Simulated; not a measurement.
# LaSbAu: properties at the relaxed cell

The task here is to estimate one member of a computed series from the others.

Method: DFT PBE, scalar-relativistic, plane waves, PAW.

## The structure to begin with

The structure is hexagonal, space group P6_3/mmc (No. 194). The conventional cell has a = 4.709 Å, b = 4.709 Å, c = 17.070 Å, α = 90.00°, β = 90.00°, γ = 120.00°. Around La (site symmetry -3m) lie 6 Sb at 3.31 Å. La (site symmetry -6m2) is surrounded by 6 Au at 3.11 Å. Sb (site symmetry 3m) has 3 Au at 2.85 Å as nearest neighbours. Au (site symmetry 3m) has 3 Sb at 2.85 Å and 1 Au at 3.03 Å and 3 La at 3.11 Å as nearest neighbours.

Coordinates:

```cif
data_structure
_symmetry_space_group_name_H-M 'P 1'
_symmetry_Int_Tables_number 1
_cell_length_a 4.7091
_cell_length_b 4.7091
_cell_length_c 17.0703
_cell_angle_alpha 90.000
_cell_angle_beta 90.000
_cell_angle_gamma 120.000
_cell_volume 327.83
loop_
_atom_site_label
_atom_site_type_symbol
_atom_site_fract_x
_atom_site_fract_y
_atom_site_fract_z
_atom_site_occupancy
La1 La 0.00000 0.00000 0.00000 1
La2 La 0.00000 0.00000 0.50000 1
La3 La 0.00000 0.00000 0.25000 1
La4 La 0.00000 0.00000 0.75000 1
Sb1 Sb 0.33333 0.66667 0.11066 1
Sb2 Sb 0.66667 0.33333 0.61066 1
Sb3 Sb 0.33333 0.66667 0.38934 1
Sb4 Sb 0.66667 0.33333 0.88934 1
Au1 Au 0.33333 0.66667 0.66114 1
Au2 Au 0.66667 0.33333 0.16114 1
Au3 Au 0.33333 0.66667 0.83886 1
Au4 Au 0.66667 0.33333 0.33886 1
```

It is the result of an earlier relaxation at this level (volume 27.32 Å³/atom; gap on the mesh: none (metal)).

The first run:

The input, input.yaml:

```yaml
crystal:
  lattice:
    - [4.7091034812, 0.0, 0.0]
    - [-2.3545517406, 4.0782032438, 0.0]
    - [0.0, 0.0, 17.0702654025]
  atoms:
    - { symbol: La, position: [0.0, 0.0, 0.0] }
    - { symbol: La, position: [0.0, 0.0, 0.5] }
    - { symbol: La, position: [0.0, 0.0, 0.25] }
    - { symbol: La, position: [0.0, 0.0, 0.75] }
    - { symbol: Sb, position: [0.3333333333, 0.6666666667, 0.1106562819] }
    - { symbol: Sb, position: [0.6666666667, 0.3333333333, 0.6106562819] }
    - { symbol: Sb, position: [0.3333333333, 0.6666666667, 0.3893437181] }
    - { symbol: Sb, position: [0.6666666667, 0.3333333333, 0.8893437181] }
    - { symbol: Au, position: [0.3333333333, 0.6666666667, 0.6611384861] }
    - { symbol: Au, position: [0.6666666667, 0.3333333333, 0.1611384861] }
    - { symbol: Au, position: [0.3333333333, 0.6666666667, 0.8388615139] }
    - { symbol: Au, position: [0.6666666667, 0.3333333333, 0.3388615139] }
basis:
  ecutwfc: 420
kpoints:
  mp_grid: { grid: [9, 9, 2] }
hamiltonian:
  xc: pbesol
scf:
  occupations: { method: gaussian, width: 0.1 }
output:
  forces: true
  stress: true
  eigenvalues: true
relax:
  adjacent_minimum: "off"
  f_tol: 0.005
  max_steps: 50
  cell: { stress_tol: 0.05 }
```

Command:

```console
$ dft run input.yaml --threads 4 --pin off --max-ram 10240MiB --backend cpu --events-out ev --progress --plain --runs-dir out
```

Steps of the session up to this table: The cell under PBEsol; Relaxing with PBE+D3(BJ); The cell under LDA; Relaxing with r2SCAN.

One of the session's tables, all rows but one given; the rest of the session is left out.

It belongs to the step «Relaxed cells side by side». 

| functional | a (Å) | b (Å) | c (Å) | volume (Å³/atom) |
| --- | --- | --- | --- | --- |
| PBE | 4.709 | 4.709 | 17.070 | 27.32 |
| PBEsol | 4.640 | 4.640 | 16.682 | 25.92 |
| PBE+D3(BJ) | ? | ? | ? | ? |
| LDA | 4.601 | 4.601 | 16.551 | 25.29 |
| r2SCAN | 4.680 | 4.680 | 17.168 | 27.14 |

**Question.** Estimate the row for PBE+D3(BJ).

**Answer.** a (Å): 4.663; b (Å): 4.663; c (Å): 16.615; volume (Å³/atom): 26.07. In the column «a (Å)» it lies between PBEsol (4.640) and r2SCAN (4.680).

Wall times with 12 atoms in the input, where recorded: LDA cell relaxation, 2.1 min; PBEsol cell relaxation, 2.3 min; PBE+D3(BJ) cell relaxation, 2.3 min; PBE cell relaxation, 2.5 min; r2SCAN cell relaxation, 3.3 min. They ran on 4 threads of Arm Neoverse V1. The times give a sense of scale, and aren't a controlled comparison. The hosts were shared, and the program was a development build.
